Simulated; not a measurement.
Cells of relaxed bulk GaPt3 (Pm-3m, 14.72 Å³/atom, gap on the mesh 0.00 eV) whose upper half is shifted onto another sublattice; atoms and the cell's height are relaxed. Energies are the mean of the cell's two boundaries over the bulk on a matched mesh.

Theory: DFT PBEsol, scalar-relativistic, plane waves, PAW.

Cutoff 420 eV, Gaussian smearing of 0.10 eV, energies at zero smearing, symmetry of each start kept, no spin polarisation.

```json
{"start": "(001), shift by [0.5, 0.5, 0] of the cube", "atoms": "16", "k mesh": "10×10×3", "boundary energy (mJ/m²)": "633", "boundary energy on a denser mesh (mJ/m²)": "636", "excess width (Å)": "-0.03", "gap on the mesh (eV)": "0", "denser mesh": "16×16×6"}
{"start": "(001), shift by [0.5, 0, 0.5] of the cube", "atoms": "16", "k mesh": "10×10×3", "boundary energy (mJ/m²)": "468", "boundary energy on a denser mesh (mJ/m²)": "469", "excess width (Å)": "0.06", "gap on the mesh (eV)": "0", "denser mesh": "16×16×6"}
```

Spin-orbit coupling is left out, which matters for the bands of heavy elements.

Small energy differences in metals hang on the k mesh (about 10 mJ/m² or 1 to 2 meV/atom on the mesh of the relaxation).

Cost: 2 runs of about 61 core-minutes in all, on Arm Neoverse N1 (shared hosts).